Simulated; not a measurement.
SnAs: pressure against volume per atom

Periodic Kohn-Sham DFT of a crystal at fixed atoms; pressure and stress are positive in compression; the energy is the free energy less that of spherical unpolarised free atoms; site moments are those in the method's own spheres, positive along +z. The results are calculated, by an electronic-structure code.

Cell of the first row (space group Fm-3m, No. 225):
```
CELL_PARAMETERS angstrom
0.00000 2.81860 2.81860
2.81860 0.00000 2.81860
2.81860 2.81860 0.00000
ATOMIC_POSITIONS crystal
Sn 0.50000 0.50000 0.50000
As 0.00000 0.00000 0.00000
```

Settings of every row: method frozen-core PAW; functional PBE; relativity scalar; k mesh 11x11x11; filling fermi-dirac; smearing width 0.03 eV; wave cutoff 420 eV; paw set soft_2.

Atom start moment: 0 on all atoms.

Limits: the cell comes from a prototype or a list of computed structures and needn't be the stable phase.

```csv
row,volume per atom (Å³),pressure (GPa)
1,22.393,6.837
2,23.334,3.272
3,23.81,1.751
4,24.286,?
5,25.239,-1.909
```

Question: what pressure should row 4 give?

Worked fit of pressure. Take u = (V_r/V)^(2/3) − 1 with V_r = 23.572 Å³ an atom, which is twice the finite (Eulerian) strain; such expansions in the strain, on which the Birch-Murnaghan equation of state is built, carry the rest volume and the bulk modulus. The shown rows have u = 0.0348, 0.00679, -0.00668, -0.04453. Least squares give pressure = 2.4905 + 113.432 × u + 328.86 × u² GPa; a straight line predicts inner rows, each left out in turn, worse (root mean square 0.34 against 0.0077 GPa). The rows lie off it by 0.001, -0.004, 0.004, 0.000. The pressure vanishes at u = -0.0236, or V = 24.43 Å³ an atom, and there the bulk modulus at fixed shape and fractions is B = −V dP/dV = (2/3)(1 + u) dP/du = 63.7 GPa. The withheld row has u = -0.0197, so the fit gives 2.4905 + 113.432 × (-0.0197) + 328.86 × (-0.0197)² = 0.384 GPa.

The calculation gave 0.391 GPa. The fit lies 0.007 GPa (1.8 % of the value, 0.08 % of the column's range) below it; its largest miss of a shown row is 0.004 GPa.

Time and hardware: 5 timed runs behind this (inputs of 2 atoms) needed 7.4 to 23 s of wall time each (median 7.7 s), on one thread (processor not recorded). The program was a development build.
